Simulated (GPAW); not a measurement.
PbS (Galena):

```
CELL_PARAMETERS angstrom
0.00000 2.96575 2.96575
2.96575 0.00000 2.96575
2.96575 2.96575 0.00000
ATOMIC_POSITIONS crystal
Pb 0.00000 0.00000 0.00000
S 0.50000 0.50000 0.50000
```

- Program: GPAW 26.7.0
- Task: relaxation of cell and atoms
- Functional: PBEsol
- Dispersion: D3(BJ)
- Potentials or basis: PAW data sets generated in the run's folder for this functional
- Cutoff: 600 eV
- Basis: pw
- k mesh: 8 × 8 × 8
- Occupations: fermi-dirac, width 0.05 eV
- Spin: no spin polarisation

At the start: pressure -3.2 GPa; volume 26.09 Å³/atom.

Task: How do energy, volume and symmetry change on relaxing?

Result: Over 4 steps the energy falls by 14.4 meV/atom and the volume is 24.66 Å³/atom (-5.5 %); space group Fm-3m (No. 225, to 0.05 Å).

Step by step:
| step | energy change (eV) | largest force (eV/Å) | pressure (GPa) | volume (Å³) |
| --- | --- | --- | --- | --- |
| 1 | 0.0000 | 0.0000 | -3.18 | 52.17 |
| 2 | -0.0102 | 0.0000 | -2.61 | 51.60 |
| 3 | -0.0287 | 0.0000 | 0.15 | 49.19 |
| 4 | -0.0288 | 0.0000 | -0.01 | 49.32 |

Final structure:
```yaml
crystal:
  lattice:
    - [0.00000, 2.91061, 2.91061]
    - [2.91061, 0.00000, 2.91061]
    - [2.91061, 2.91061, 0.00000]
  atoms:
    - { symbol: Pb, position: [0.00000, 0.00000, 0.00000] }
    - { symbol: S, position: [0.50000, 0.50000, 0.50000] }
```

Caveat: the real-space grid changes only in steps as the cell moves.

The PBEsol+D3(BJ) cell relaxation behind this (2 atoms in its input) took 71 s (wall time) on one thread of Arm Neoverse V1. The host was shared, so the time is rough.
